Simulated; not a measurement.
## Perturbing RbMgCl₃

Base: an entry of the Crystallography Open Database (COD), ions relaxed with PBE at fixed cell.

```xyz
30
Lattice="7.0950 0.0000 0.0000 -3.5475 6.1445 0.0000 0.0000 0.0000 17.5780" Properties=species:S:1:pos:R:3 pbc="T T T"
Rb    0.0000    4.0963    1.5523
Rb    3.5475    2.0482   10.3413
Rb    0.0000    4.0963    7.2367
Rb    3.5475    2.0482   16.0257
Rb    0.0000    0.0000    4.3945
Rb    0.0000    0.0000   13.1835
Mg    0.0000    0.0000    0.0000
Mg    0.0000    0.0000    8.7890
Mg    0.0000    4.0963   14.7548
Mg    3.5475    2.0482    5.9658
Mg    0.0000    4.0963   11.6122
Mg    3.5475    2.0482    2.8232
Cl    3.5475    0.0863    4.3945
Cl    1.6990    3.1154   13.1835
Cl    5.2465    3.0291    4.3945
Cl    0.0000    6.0581   13.1835
Cl    1.8485    3.0291    4.3945
Cl   -1.6990    3.1154   13.1835
Cl    3.5475    4.1051    1.4407
Cl   -1.7813    5.1248   10.2297
Cl    1.7662    1.0197    1.4407
Cl    0.0000    2.0394   10.2297
Cl    5.3288    1.0197    1.4407
Cl    1.7813    5.1248   10.2297
Cl    1.7662    1.0197    7.3483
Cl   -1.7813    5.1248   16.1373
Cl    3.5475    4.1051    7.3483
Cl    1.7813    5.1248   16.1373
Cl    5.3288    1.0197    7.3483
Cl    0.0000    2.0394   16.1373
```

Atoms are numbered from 1 in the order listed; like atoms form one site, named after its first atom.

All values are calculated (DFT, PBE, plane waves and PAW, scalar-relativistic, 420 eV cutoff, Γ-centred 5×5×2 k-points, Fermi–Dirac smearing 0.02 eV), not measured.

(1) Variant: atom 8 (Mg) moved by 0.15 Å along (0.095, -0.102, 0.056) Å. What happens to the gradients (10²¹ V/m²)?

Answers

(1) 

```csv
site,atoms,V_zz base,η base,V_zz variant,η variant
Rb2,2,0.45,0.00,-0.51,0.27
Rb3,3,0.45,0.00,0.69,0.95
Rb5,5,0.51,0.00,0.50,0.24
Rb6,6,0.51,0.00,0.57,0.18
Mg8,8,0.022,0.00,-0.18,0.14
Mg11,11,-0.11,0.00,-0.14,0.90
Cl16,16,-5.13,0.17,-5.14,0.15
Cl17,17,-5.13,0.17,-5.15,0.14
Cl20,20,8.95,0.03,8.73,0.03
Cl22,22,8.95,0.03,8.97,0.04
Cl24,24,8.95,0.03,8.99,0.04
Cl25,25,8.95,0.03,8.93,0.03
Cl27,27,8.95,0.03,8.90,0.03
Cl29,29,8.95,0.03,8.75,0.03
```

The largest change of V_zz along a kept axis is on Rb3, from 0.45 to 0.69. The whole tensor moves most on Cl24, by 0.74 along its most changed direction. In per cent, |V_zz| changes by -3 to +11 on Rb, -2 to 0 on Cl (all sites that start above 0.5). Where |V_zz| stays above 0.1 and the axes keep their order, η moves most on Rb3, from 0.00 to 0.95. On Rb2, Mg8 the largest principal value lies along another axis in the second run, so the two V_zz can't be compared directly. The table leaves out 13 of the 27 sites, with |V_zz| up to 8.96; their tensors move by 0.15 at most along any direction. The statements above cover all sites. The number of symmetry-distinct sites goes from 6 to 30.

Without spin–orbit coupling (the program notes it for Rb) the gradients can shift by some per cent, and by up to a factor of two, as the program warns.
For the variant: The atoms aren't relaxed after the move (largest force 0.8 eV/Å).

Of two timed runs behind this (inputs of 30 atoms), the shorter needed 51 s of wall time and the longer 1.8 min, on 4 threads of Intel Xeon Platinum 8488C (Sapphire Rapids). Launch command: `dft run input.yaml --threads 4 --pin off --max-ram 8192MiB --backend cpu --events-out ev --progress --plain --runs-dir out`. The hosts were shared, so the times are rough. The program was a development build.
